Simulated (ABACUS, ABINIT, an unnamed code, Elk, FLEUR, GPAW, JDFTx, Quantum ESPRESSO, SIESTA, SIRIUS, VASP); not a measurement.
**SnO: programs and potentials compared**

```xyz
4
Lattice="3.8137 0.0000 0.0000 0.0000 3.8137 0.0000 0.0000 0.0000 4.8869" Properties=species:S:1:pos:R:3 pbc="T T T"
Sn    1.9068    0.0000    3.7367
Sn    0.0000    1.9068    1.1503
O     0.0000    0.0000    0.0000
O     1.9068    1.9068    0.0000
```

The cell is a database's computed one, not the measured one.

Alike in all runs: task single point; functional PBEsol; k mesh 7 × 7 × 6; occupations fermi-dirac, width 0.05 eV; no spin polarisation; no spin-orbit coupling. Pressure is positive in compression and, in plane waves, holds the error of the finite cutoff.

```tsv
program and potentials	plane-wave cutoff (eV)	notes	pressure (GPa)	largest force (eV/Å)
FLEUR, all-electron, FLAPW	-	-	-	0.074
Elk, all-electron APW+lo, large basis	-	-	-	?
SIRIUS, PseudoDojo 0.4.1 PBEsol standard (scalar relativistic)	1152	-	0.01	0.159
ABACUS, PseudoDojo NC SR 0.4.1 PBEsol standard, plane waves	1143	-	-0.01	0.153
GPAW, PAW data sets generated for this functional	800	-	-1.24	0.022
unnamed code, all-electron LAPW, scalar-relativistic	-	-	-0.56	0.071
JDFTx, PseudoDojo-SR-PBEsol-0.4.1-standard with smoothed tails	1143	-	0.01	0.158
VASP, PBE PAW files O, Sn_d, 520 eV	520	potentials made for PBE	-0.30	0.160
Quantum ESPRESSO, GBRV 1.5 PBEsol	925	-	-0.53	0.112
ABINIT, PseudoDojo NC SR PBEsol v0.4.1 standard	1143	-	0.01	0.159
SIESTA, files PseudoDojo sr-pbesol-0.4.1-standard, DZP (energy shift 0.003 Ry; two zetas on semicore shells)	-	atomic basis	2.46	0.641
```

**Question.** Estimate from the other rows what the run with Elk, all-electron APW+lo, large basis gave.

**Answer.** Largest force 0.069 eV/Å. The other rows, which needn't bracket it: pressure -1.24 to 2.46; largest force 0.022 to 0.641.

Cost of the runs:

- FLEUR: on 4 cores (one MPI rank each) of an Arm Neoverse V1, started by `inpgen -f crystal.txt -profile fastHighL; mpirun -n 4 fleur_MPI -pe_per_kpt 1`.
- Elk: on 8 threads of an Intel Xeon Platinum 8488C (Sapphire Rapids), started by `OMP_NUM_THREADS=8 elk`.
- SIRIUS: on 1 thread of an Arm Neoverse V2.
- ABACUS: on 4 cores (one MPI rank each) of an Intel Xeon 6975P-C (Granite Rapids), started by `OMP_NUM_THREADS=1 mpirun -np 4 abacus > log`.
- GPAW: on 1 thread of an Intel Xeon Platinum 8488C (Sapphire Rapids), started by `gpaw-setup -f PBEsol O Sn; OMP_NUM_THREADS=1 python run.py`.
- unnamed code: 39 s of wall time on 2 threads of an Intel Xeon at 2.5 GHz (Skylake/Cascade Lake), started by `dft run input.yaml --threads 2 --pin off --max-ram 8192MiB --backend cpu --events-out ev --progress --plain --runs-dir out`.
- JDFTx: on 1 thread of an Arm Neoverse V1, started by `jdftx -c 1 -i SnO.in -o SnO.out`.
- VASP: on 1 core of an Intel Xeon 6975P-C (Granite Rapids), started by `mpirun -np 1 vasp_std > vasp.out`.
- Quantum ESPRESSO: on 2 cores (one MPI rank each) of an Arm Neoverse V2.
- ABINIT: on 1 thread of an Intel Xeon at 2.5 GHz (Skylake/Cascade Lake), started by `abinit run.abi > log 2>&1`.
- SIESTA: on 1 thread of an Intel Xeon Platinum 8488C (Sapphire Rapids), started by `siesta SnO.fdf > SnO.out 2>&1`.

Each time is that of a single run on a shared host, so it is rough. A time includes anything else that the run computed. The unnamed code was a development build. The version of Quantum ESPRESSO was 7.5.
